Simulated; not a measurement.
A plane-wave DFT run (scalar-relativistic PAW potentials unless the input names others): input and command.

```yaml
crystal:
  lattice:
    - [-1.4791038774, 1.8236559128, 4.4822470293]
    - [1.4791038774, -1.8236559128, 4.4822470293]
    - [1.4791038774, 1.8236559128, -4.4822470293]
  atoms:
    - { symbol: Li, position: [0.3021265071, 0.3021265071, 0.0] }
    - { symbol: Li, position: [0.6978734929, 0.6978734929, 0.0] }
    - { symbol: Pd, position: [0.0, 0.0, 0.0] }
    - { symbol: O, position: [0.1524278618, 0.6524278618, 0.5] }
    - { symbol: O, position: [0.8475721382, 0.3475721382, 0.5] }
basis:
  ecutwfc: 420
  ecutrho_ratio: 1
kpoints:
  mp_grid: { grid: [12, 12, 12] }
hamiltonian:
  xc: pbe
scf:
  occupations: { method: gaussian, width: 0.02 }
  max_iter: 60
output:
  forces: true
  eigenvalues: true
  stress: true
relax:
  adjacent_minimum: "off"
  f_tol: 0.01
  max_steps: 30
  cell: { stress_tol: 0.1, fix: [volume] }
```

```bash
dft run input.yaml --threads 1 --pin off --max-ram 2560MiB --backend cpu --events-out ev --progress --plain --runs-dir out
```

Abridged log:
```
The last accepted step is kept in <dir> (removed where the run ends without a failure and the disk answers)
Pseudopotentials: kind: paw
Pseudopotential: Li, paw, valence charge 3, recommended cutoff 420 eV (normal)
Pseudopotential: Pd, paw, valence charge 18, recommended cutoff 420 eV (normal)
Pseudopotential: O, paw, valence charge 6, recommended cutoff 420 eV (normal)
Functional definition: PBE
Crystal: 5 atoms, lattice volume = 48.361 Å³
Basis set: ecut = 420 eV, 921 PW (Γ), FFT grids on a1+a3, a2+a3, a3, exchange–correlation on 48×36×60 points (8 copies of the dense FFT grid, shifted against one another)
Bands: 23, of which v1, the nominal top of the filled ones, is band 18 counted from 1 (17 counted from 0)
Symmetry: 8 space group operations
Space group: Immm (ITA 71), of the structure as read, at distance tolerance 3.6e-5 Å
k-points: 280 of 1728
Initial density: superposition of atomic densities (neutral atoms: chi_scale 0, normalization atom), corrected by the library's trained network
Initial wavefunctions: pseudopotential atomic-orbital guess
Functional: x = pbe(κ = 0.804, μ = 0.21951497), c = pbe(β = 0.06672455)
SCF iter   1: F=—  HF=-8519.674828 eV  |F-HF|=—  |Δ(HF+E_count)|=         —  Δρ=7.49e-3  dr2=1.75e-2  ethr=1.77e-3  ⟨swp⟩=6.4  Hψ=28277  notcnv=0
SCF iter   2: F=—  HF=-8519.677940 eV  |F-HF|=—  |Δ(HF+E_count)|=   3.11e-3  Δρ=5.99e-3  dr2=1.45e-2  ethr=4.86e-5  ⟨swp⟩=2.0  Hψ=13165  notcnv=0  defer=280
SCF iter   3: F=—  HF=-8519.675627 eV  |F-HF|=—  |Δ(HF+E_count)|=   2.31e-3  Δρ=2.27e-3  dr2=1.41e-3  ethr=4.02e-5  ⟨swp⟩=2.0  Hψ=9986  notcnv=0  defer=280
SCF iter   4: F=—  HF=-8519.676085 eV  |F-HF|=—  |Δ(HF+E_count)|=   4.58e-4  Δρ=1.07e-3  dr2=9.01e-5  ethr=3.92e-6  ⟨swp⟩=2.6  Hψ=10904  notcnv=0  defer=280
SCF iter   5: F=—  HF=-8519.676425 eV  |F-HF|=—  |Δ(HF+E_count)|=   3.40e-4  Δρ=1.62e-4  dr2=1.97e-6  ethr=2.50e-7  ⟨swp⟩=2.0  Hψ=12251  notcnv=0  defer=280
SCF iter   6: F=—  HF=-8519.676494 eV  |F-HF|=—  |Δ(HF+E_count)|=   6.91e-5  Δρ=4.42e-5  dr2=3.67e-7  ethr=5.47e-9  ⟨swp⟩=2.0  Hψ=11201  notcnv=0  defer=280
SCF iter   7: F=-8519.676494 eV  HF=-8519.676494 eV  |F-HF|=8.30e-8  |Δ(HF+E_count)|=   5.52e-7  Δρ=1.40e-5  dr2=2.71e-8  ethr=2.78e-10  ⟨swp⟩=7.7  Hψ=27000  notcnv=0
SCF 1 converged in 7 iterations: F = -8519.676494 eV  dr2 = 2.71e-8
relax step   1: F+E_penalty+E_count = -8519.67649424 eV  Δ(F+E_penalty+E_count) = +0.000e0 eV  max|allowed force component| = 8.479e-2 eV/Å  Δτ_max = 0.0000 Å  P = +16.327 GPa  Ω = 48.361 Å³  fix = [volume]  reactions: volume +16.327 GPa (7 SCF iters, dr2 threshold 1.00e-7 eV, accepted)
Basis set: ecut = 420 eV, 909 PW (Γ), FFT grids on a1+a3, a2+a3, a3, exchange–correlation on 48×36×60 points (8 copies of the dense FFT grid, shifted against one another)
Initial density: handed on by an earlier stage of this run
Initial wavefunctions: those handed on with the density
SCF iter   1: F=—  HF=-8519.687327 eV  |F-HF|=—  |Δ(HF+E_count)|=         —  Δρ=1.64e-3  dr2=5.74e-4  ethr=1.62e-6  ⟨swp⟩=2.0  Hψ=34470  notcnv=0
   ...
SCF iter   5: F=—  HF=-8519.680488 eV  |F-HF|=—  |Δ(HF+E_count)|=   1.06e-7  Δρ=1.31e-5  dr2=2.15e-8  ethr=4.95e-10  ⟨swp⟩=2.0  Hψ=9800  notcnv=0
SCF iter   6: F=-8519.680488 eV  HF=-8519.680488 eV  |F-HF|=2.71e-9  |Δ(HF+E_count)|=   3.63e-8  Δρ=3.39e-6  dr2=1.18e-9  ethr=3.05e-11  ⟨swp⟩=4.0  Hψ=20650  notcnv=0
SCF 9 converged in 6 iterations: F = -8519.680488 eV  dr2 = 1.18e-9
relax step   9: F+E_penalty+E_count = -8519.68048782 eV  Δ(F+E_penalty+E_count) = -1.494e-5 eV  max|allowed force component| = 3.850e-3 eV/Å  Δτ_max = 0.0014 Å  P = +16.824 GPa  Ω = 48.361 Å³  energy of the carried Pulay correction = -1.412e-4 eV  fix = [volume]  reactions: volume +16.824 GPa (6 SCF iters, dr2 threshold 1.10e-8 eV, accepted)
SCF iter   1: F=—  HF=-8519.679184 eV  |F-HF|=—  |Δ(HF+E_count)|=         —  Δρ=7.55e-5  dr2=1.53e-6  ethr=1.64e-7  ⟨swp⟩=3.0  Hψ=43955  notcnv=0
SCF iter   2: F=—  HF=-8519.680824 eV  |F-HF|=—  |Δ(HF+E_count)|=   1.64e-3  Δρ=9.31e-5  dr2=3.21e-6  ethr=4.24e-9  ⟨swp⟩=2.5  Hψ=11925  notcnv=0
SCF iter   3: F=—  HF=-8519.680823 eV  |F-HF|=—  |Δ(HF+E_count)|=   5.49e-7  Δρ=3.72e-5  dr2=3.76e-7  ethr=4.24e-9  ⟨swp⟩=2.2  Hψ=9431  notcnv=0
SCF iter   4: F=—  HF=-8519.680823 eV  |F-HF|=—  |Δ(HF+E_count)|=   1.07e-7  Δρ=2.71e-5  dr2=2.19e-7  ethr=1.04e-9  ⟨swp⟩=2.4  Hψ=9464  notcnv=0
SCF iter   5: F=—  HF=-8519.680823 eV  |F-HF|=—  |Δ(HF+E_count)|=   8.03e-8  Δρ=7.29e-6  dr2=8.69e-9  ethr=6.07e-10  ⟨swp⟩=2.0  Hψ=9666  notcnv=0
SCF iter   6: F=-8519.680823 eV  HF=-8519.680823 eV  |F-HF|=4.77e-10  |Δ(HF+E_count)|=   1.50e-8  Δρ=1.08e-6  dr2=1.03e-10  ethr=1.00e-12  ⟨swp⟩=3.0  Hψ=27309  notcnv=0
SCF 10 converged in 6 iterations: F = -8519.680823 eV  dr2 = 1.03e-10
SCF converged after 6 iterations
Free energy (F): -8519.680823 eV
Harris-Foulkes:  -8519.680823 eV  (|F-HF|=4.77e-10)
Internal energy: -8519.680823 eV  (E = F + TS)
E sigma→0 (E₀):  -8519.680823 eV
Fermi energy:    9.958079 eV
--- Forces (eV/Å), atoms counted from 1 ---
  atom   1  Li     0.00000000     0.00000000     0.00023791
  atom   2  Li     0.00000000     0.00000000    -0.00023791
  atom   3  Pd     0.00000000     0.00000000     0.00000000
  atom   4  O      0.00000000     0.00000000    -0.00433742
  atom   5  O      0.00000000     0.00000000     0.00433742
--- Stress (GPa, compression-positive) ---
       16.878294       0.000000       0.000000
        0.000000      16.782043       0.000000
        0.000000       0.000000      16.839053
  P = ⅓ Tr σ = 16.8331 GPa (168.331 kbar)
--- Relaxed structure (8 steps of the walk, 8 accepted, 2 SCFs on fresh bases) ---
  F+E_penalty+E_count = -8519.68082327 eV   max|allowed force component| = 4.337e-3 eV/Å   (the final SCF, on the basis selected at the relaxed cell)
  cell:  # Å, volume = 48.3612 Å³
    - [-1.49247141, 1.76316971, 4.59448905]
    - [1.49247141, -1.76316971, 4.59448905]
    - [1.49247141, 1.76316971, -4.59448905]
  atoms:
    - { symbol: Li, position: [0.29659353, 0.29659353, 0.0] }
    - { symbol: Li, position: [0.70340646, 0.70340646, 0.0] }
    - { symbol: Pd, position: [0.0, 0.0, 0.0] }
    - { symbol: O, position: [0.14837329, 0.64837329, 0.5] }
    - { symbol: O, position: [0.85162670, 0.35162670, 0.49999999] }
```

**Question.** What is wrong with this input?

**Answer.** The fault is a density cutoff too low for products of the waves, which reach up to 4 times the waves' cutoff (basis.ecutrho_ratio: not typed → 1, the first being the value of the sound run). Setting it back cures it. The log, from which this was withheld above, says: «Warning: basis.ecutrho_ratio = 1 (ecutrho = 420 eV) is below the records' recommended 1680 eV» «settings of this run that can trade accuracy for cost: basis.ecutrho_ratio < 4. Do not mix this run's numbers with those of runs without the same settings; the input reference describes each key» The run converged all the same, with an energy at zero smearing 168 meV/atom below the reference's, pressure 16.83 GPa, largest force 0.004 eV/Å, gap on the mesh 1.41 eV, so convergence alone doesn't show that an input is right. A reference run from the same start on usual settings converged, and the end of its own relaxation has pressure 10.36 GPa, largest force 0.005 eV/Å, gap on the mesh 1.36 eV (its cell was held, or driven to that pressure on purpose).

Time and hardware: of two timed runs behind this (inputs of 5 atoms), the shorter took 67 s of wall time and the longer 4.5 min, on one thread (processor not recorded). Of these: PBE fixed-volume relaxation, 67 s. The program was a development build.
